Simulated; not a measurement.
Set up this calculation, as the native input.

```yaml
Task: relaxation of cell and atoms
Functional: PBEsol
Potentials_or_basis: built-in PAW
Cutoff: "420 eV (not typed: the program's choice for these potentials)"
k_mesh: 8 × 8 × 8
Occupations: fermi-dirac, width 0.05 eV
Spin: no spin polarisation
Target_pressure: 10 GPa
Target_pressure_GPa: 10
```

Crystal: InGaP2.

```xyz
4
Lattice="2.0274 1.1705 6.6343 -2.0274 1.1705 6.6343 0.0000 -2.3410 6.6343" Properties=species:S:1:pos:R:3 pbc="T T T"
In    0.0000    0.0000    9.9466
Ga    0.0000    0.0000   19.8987
P     0.0000    0.0000    7.3650
P     0.0000    0.0000   17.5231
```

The cell comes from a database or a generator and needn't be the stable form of this composition.

One way to write it, as run:

input.yaml

```yaml
crystal:
  lattice:
    - [2.0273717651, 1.1705036343, 6.6343427726]
    - [-2.0273717651, 1.1705036343, 6.6343427726]
    - [0.0, -2.3410072687, 6.6343427726]
  atoms:
    - { symbol: In, position: [0.499753, 0.499753, 0.499753] }
    - { symbol: Ga, position: [0.999781, 0.999781, 0.999781] }
    - { symbol: P, position: [0.370042, 0.370042, 0.370042] }
    - { symbol: P, position: [0.880425, 0.880425, 0.880425] }
hamiltonian:
  xc: pbesol
  pseudopotentials: { kind: paw }
kpoints:
  mp_grid: { grid: [8, 8, 8] }
scf:
  occupations: { method: fermi_dirac, width: 0.05 }
output:
  forces: true
  stress: true
  eigenvalues: true
relax:
  f_tol: 0.01
  max_steps: 40
  cell: { stress_tol: 0.05, p_target: 10.0 }
```

Potentials or basis: built-in PAW.

Launch:

```bash
$ dft run input.yaml --threads 2 --pin off --max-ram 5632MiB --backend cpu --events-out ev --progress --plain --runs-dir out
```

Results of the run:

| Quantity | Value |
| --- | --- |
| Relaxed volume | 20.40 Å³/atom |
| Relaxed cell | a = 6.729 Å, b = 6.729 Å, c = 6.729 Å, α = 33.26°, β = 33.26°, γ = 33.26° |
| Space group after relaxing (to 0.05 Å) | R3m (No. 160) |
| Energy change on relaxing (the enthalpy is what falls) | +57.9 meV/atom |
| Ionic steps | 7 |
| Pressure after relaxing | 10.0 GPa |
| Band gap on the k mesh | 1.06 eV, indirect (least direct gap 1.13 eV) |

Caveat: the plane-wave basis is chosen anew once the cell has moved, so the energies of steps on either side of that aren't comparable; spin-orbit coupling is left out, which moves the levels of the heavy elements; the PAW data sets come from PBE, with cores solved anew for the run's functional, which leaves a small shift of forces and pressure.

Wall time 48 s on 2 threads of Intel(R) Xeon(R) Platinum 8259CL CPU @ 2.50GHz (Skylake/Cascade Lake), on a shared host, peak memory 0.48 GiB.
